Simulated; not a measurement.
A 4-atom cell of ZnCdSeS (P3m1) from a materials database was relaxed with 3 functionals, cell and atoms free, the symmetry of the start kept (meshes: PBE 6×6×4, r2SCAN 6×6×4, PBEsol 6×6×4). Calculated for a static, non-magnetic cell.

The r2SCAN result:
```
Zn Cd Se S
1.0
     4.04293    0.00000    0.00000
    -2.02147    3.50128    0.00000
     0.00000    0.00000    6.77304
Zn Cd Se S
1 1 1 1
Cartesian
  0.0000 2.3342 6.7084
  0.0000 0.0000 3.5103
  0.0000 2.3342 2.3804
  0.0000 0.0000 6.0402
```

Space group P3m1 (No. 156), trigonal; conventional cell a = 4.043 Å, c = 6.773 Å, 23.97 Å³ an atom. Zn has 3 S at 2.43 Å and 1 Se at 2.45 Å; Cd has 1 S at 2.53 Å and 3 Se at 2.59 Å; Se has 1 Zn at 2.45 Å and 3 Cd at 2.59 Å; S has 3 Zn at 2.43 Å and 1 Cd at 2.53 Å.

**Question.** Order the functionals by the relaxed volume, smallest first.
A. r2SCAN
B. PBEsol
C. PBE

**Answer.** B (23.42 Å³/atom), A (23.97 Å³/atom), C (24.73 Å³/atom).

**Question.** How does the cell change with PBE?

**Answer.** a = 4.090 Å, c = 6.827 Å; the volume differs by +3.2 % from r2SCAN's. Around Zn lie 3 S at 2.46 Å and 1 Se at 2.48 Å; around Cd lie 1 S at 2.55 Å and 3 Se at 2.62 Å; around Se lie 1 Zn at 2.48 Å and 3 Cd at 2.62 Å (further sites aren't listed).

**Question.** How does the cell change with PBEsol?

**Answer.** a = 4.012 Å, c = 6.719 Å; the volume differs by -2.3 % from r2SCAN's. Around Zn lie 3 S at 2.41 Å and 1 Se at 2.43 Å; around Cd lie 1 S at 2.51 Å and 3 Se at 2.57 Å; around Se lie 1 Zn at 2.43 Å and 3 Cd at 2.57 Å (further sites aren't listed).

**Question.** Held at the r2SCAN cell, what mean stress does PBE find, and does its sign point to its own minimum?

**Answer.** Yes. PBE +1.76 GPa, and its relaxed volume is +3.2 % from r2SCAN's. Compression counts positive, so a positive stress asks for a larger cell.

Wall times with 4 atoms in the input: PBE band structure, 18 s; PBE relaxation, 19 s; PBEsol relaxation, 20 s; r2SCAN relaxation, 60 s. They ran on 2 threads of Arm Neoverse V1. Launch command: `dft run input.yaml --threads 2 --pin off --max-ram 2211MiB --backend cpu --events-out ev --progress --plain --runs-dir out`. This isn't a like-for-like benchmark. The hosts were shared, so the times are rough. The program was a development build.
